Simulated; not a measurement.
# ZrIr: course of a relaxation

The calculation used DFT PBE, scalar-relativistic, plane waves, PAW. Run with 420 eV cutoff, 12×12×12 k-mesh, Gaussian smearing of 0.10 eV, no spin polarisation.

What was changed: uniaxial strain along c, with a, b and atoms relaxed: +6.0 %.

Spin–orbit coupling is left out, which can shift energies with elements as heavy as these.

Input:

```yaml
crystal:
  lattice:
    - [3.2549353583, 0.0, 0.0]
    - [0.0, 3.2549353583, 0.0]
    - [0.0, 0.0, 3.5027730759]
  atoms:
    - { symbol: Zr, position: [0.5, 0.5, 0.5] }
    - { symbol: Ir, position: [0.0, 0.0, 0.0] }
basis:
  ecutwfc: 420
kpoints:
  mp_grid: { grid: [12, 12, 12] }
hamiltonian:
  xc: pbe
scf:
  occupations: { method: gaussian, width: 0.1 }
output:
  forces: true
  stress: true
  eigenvalues: true
relax:
  adjacent_minimum: "off"
  f_tol: 0.008
  max_steps: 40
  cell: { stress_tol: 0.05, fix: [c, angles] }
```

F is the free energy. Steps run on the plane waves of an earlier cell, but the last one, and at times one on the way, on a freshly chosen basis, so a repeated geometry can differ a little in energy. The held parts of the cell keep their stress, so P needn't end at zero.

At step 2 the energy rises: a step can overshoot before the optimiser corrects it.

Steps:

| step | F − F(1) (eV) | largest force component (eV/Å) | V (Å³/atom) | P (GPa) |
| --- | --- | --- | --- | --- |
| 1 | 0.0000 | 0.000 | 18.555 | -5.27 |
| 2 | 0.0537 | 0.000 | 16.943 | 12.48 |
| 3 | -0.0175 | 0.000 | 18.047 | -0.54 |
| 4 | -0.0176 | 0.000 | 18.003 | -0.10 |
| 5 | -0.0173 | 0.000 | 18.003 | -0.10 |

Relaxed structure:

```cif
data_structure
_symmetry_space_group_name_H-M 'P 1'
_symmetry_Int_Tables_number 1
_cell_length_a 3.2061
_cell_length_b 3.2061
_cell_length_c 3.5028
_cell_angle_alpha 90.000
_cell_angle_beta 90.000
_cell_angle_gamma 90.000
_cell_volume 36.01
loop_
_atom_site_label
_atom_site_type_symbol
_atom_site_fract_x
_atom_site_fract_y
_atom_site_fract_z
_atom_site_occupancy
Zr1 Zr 0.50000 0.50000 0.50000 1
Ir1 Ir 0.00000 0.00000 0.00000 1
```

Symmetry: P4/mmm, No. 123, tetragonal system. Conventional cell: a = 3.206 Å, b = 3.206 Å, c = 3.503 Å, α = 90.00°, β = 90.00°, γ = 90.00°. Zr (site symmetry 4/mmm) has 8 Ir at 2.86 Å and 4 Zr at 3.21 Å as nearest neighbours. Ir (site symmetry 4/mmm) has 8 Zr at 2.86 Å and 4 Ir at 3.21 Å as nearest neighbours.

The run converged. The run took roughly 30 core-seconds.